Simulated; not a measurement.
A relaxed cell of Ca3GeN is given with its symmetry left out. The cell was found from a structure generator's guess, not taken from experiment.

Method: DFT PBE, scalar-relativistic, plane waves, PAW. Cutoff 420 eV, Γ-centred mesh, Gaussian smearing, no spin polarisation.

```yaml
crystal:
  lattice:
    - [6.42644, 0.00000, 0.00000]
    - [-3.21322, 5.56546, 0.00000]
    - [0.00000, 0.00000, 3.80418]
  atoms:
    - { symbol: Ca, position: [0.50000, 0.00000, 0.00000] }
    - { symbol: Ca, position: [0.00000, 0.50000, 0.00000] }
    - { symbol: Ca, position: [0.50000, 0.50000, 0.00000] }
    - { symbol: Ge, position: [0.00000, 0.00000, 0.50000] }
    - { symbol: N, position: [0.00000, 0.00000, 0.00000] }
```

Formation energies are uncorrected and refer to the elements' standard structures at the same level (N₂ as a molecule).

Q: What space group does it have?

A: P6/mmm (No. 191). Conventional cell: a = 6.426 Å, c = 3.804 Å. Ca has 2 N at 3.21 Å, 4 Ca at 3.21 Å, 4 Ge at 3.73 Å and 2 Ca at 3.80 Å; around Ge lie 2 N at 1.90 Å and 12 Ca at 3.73 Å; N has 2 Ge at 1.90 Å and 6 Ca at 3.21 Å.

Q: What is its formation energy per atom?

A: +0.37 eV/atom. The separate elements lie lower, so it is unstable against them.

Q: Is it a metal?

A: Yes, bands cross the Fermi level on the 6×6×10 mesh.

The last run used a 6×6×10 mesh (in the run's order of axes) for its 5-atom cell and Gaussian smearing of 0.10 eV. The cell is a metal run without spin; a magnetic state may lie lower. Symmetry constrained the relaxation, so the result can be a saddle point. Another cell of Ca3GeN relaxed alike, in Pm-3m (a cell as deposited in COD), lies 1.10 eV/atom lower, so this cell isn't the stable form at this level.

Wall times with 5 atoms in the input, where recorded: PBE single point, 2.5 s; PBE cell relaxation (3 runs), 11 to 32 s each. They ran on one thread of AMD EPYC 9R45 (Zen 5). Launch command: `dft run input.yaml --threads 1 --pin off --max-ram 2560MiB --backend cpu --events-out ev --progress --plain --runs-dir out`. This isn't a like-for-like benchmark. The hosts were shared, so the times are rough. The program was a development build.
